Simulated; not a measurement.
**TePd under changes of volume**

One of the cells (21.171 Å³/atom); the others are scaled copies at fixed shape and fractional positions:

```
CELL_PARAMETERS angstrom
4.15210 0.00000 0.00000
-2.07605 3.59582 0.00000
0.00000 0.00000 5.67190
ATOMIC_POSITIONS crystal
Te 0.66667 0.33333 0.75000
Te 0.33333 0.66667 0.25000
Pd 0.00000 0.00000 0.50000
Pd 0.00000 0.00000 0.00000
```

- Program: an electronic-structure code
- Functional: PBEsol
- Potentials or basis: built-in PAW
- Cutoff: 420 eV (not typed: the program's choice for these potentials)
- k mesh: 7 × 7 × 5
- Occupations: fermi-dirac, width 0.05 eV
- Spin: no spin polarisation

```tsv
volume (Å³/atom)	energy over the lowest point (meV/atom)	pressure (GPa)
19.900	24.88	7.5
20.324	9.26	4.4
20.747	?	?
21.171	0.00	-0.7
21.594	4.72	-2.8
22.018	14.70	-4.7
22.441	29.35	-6.3
```

**Question.** What does the run at 20.747 Å³/atom give?

**Answer.** Energy over the lowest point 1.25 meV/atom; pressure 1.7 GPa.

Worked out: A Birch-Murnaghan fit of order 3 (a polynomial in V^(-2/3)) to the other rows has its minimum at 21.04 Å³/atom with B0 = V·E''(V) = 116 GPa and B' = 5.0 at fixed shape and positions, which overstates the stiffness. It gives 1.27 meV/atom at 20.747 Å³/atom, against the run's 1.25, and -dE/dV = 1.7 GPa, against 1.7.

Energies are extrapolated to zero smearing.

Caveats: the PAW data sets come from PBE, with cores solved anew for the run's functional, which leaves a small shift of forces and pressure.

Run times: 7 timed runs behind this (PBEsol single point; inputs of 4 atoms) needed 3.6 to 5.4 s of wall time each (median 4 s), on one thread of Intel Xeon at 2.3 GHz. Launch command: `dft run input.yaml --threads 1 --pin off --max-ram 3584MiB --backend cpu --events-out ev --progress --plain --runs-dir out`. The hosts were shared, so the times are rough. The program was a development build.
